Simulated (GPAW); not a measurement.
The system is CdS (Greenockite).

```xyz
4
Lattice="4.1500 0.0000 0.0000 -2.0750 3.5940 0.0000 0.0000 0.0000 6.7370" Properties=species:S:1:pos:R:3 pbc="T T T"
Cd    2.0750    1.1980    3.3685
Cd    0.0000    2.3960    0.0000
S     2.0750    1.1980    5.8949
S     0.0000    2.3960    2.5264
```

| Item | Value |
| --- | --- |
| Program | GPAW 26.7.0 |
| Task | relaxation of cell and atoms |
| Functional | LDA |
| Potentials or basis | the program's PAW data sets (release 1.2.1) made for this functional |
| Cutoff | 600 eV |
| Basis | pw |
| k mesh | 5 × 5 × 3 |
| Occupations | fermi-dirac, width 0.05 eV |
| Spin | no spin polarisation |

At the start: pressure -3.3 GPa; volume 25.12 Å³/atom.

Q: How do energy, volume and symmetry change on relaxing?

A: Over 4 steps the energy falls by 14.4 meV/atom and the volume is 23.80 Å³/atom (-5.3 %); space group P6_3mc (No. 186, to 0.05 Å).

Step by step:
```csv
step,energy change (eV),largest force (eV/Å),pressure (GPa),volume (Å³)
1,0.0000,0.0574,-3.31,100.48
2,-0.0111,0.0488,-3.02,99.93
3,-0.0572,0.0445,0.24,94.79
4,-0.0577,0.0293,-0.05,95.19
```

Final structure:
```xyz
4
Lattice="4.0722 0.0000 0.0000 -2.0361 3.5266 0.0000 0.0000 0.0000 6.6280" Properties=species:S:1:pos:R:3 pbc="T T T"
Cd    2.0361    1.1755    3.3071
Cd    0.0000    2.3511   -0.0069
S     2.0361    1.1755    5.8064
S     0.0000    2.3511    2.4924
```

Caveat: the real-space grid changes only in steps as the cell moves.

Cost: the LDA cell relaxation behind this (4 atoms in its input) took 1.7 min on one thread of Arm Neoverse V1. The host was shared, so the time is rough.
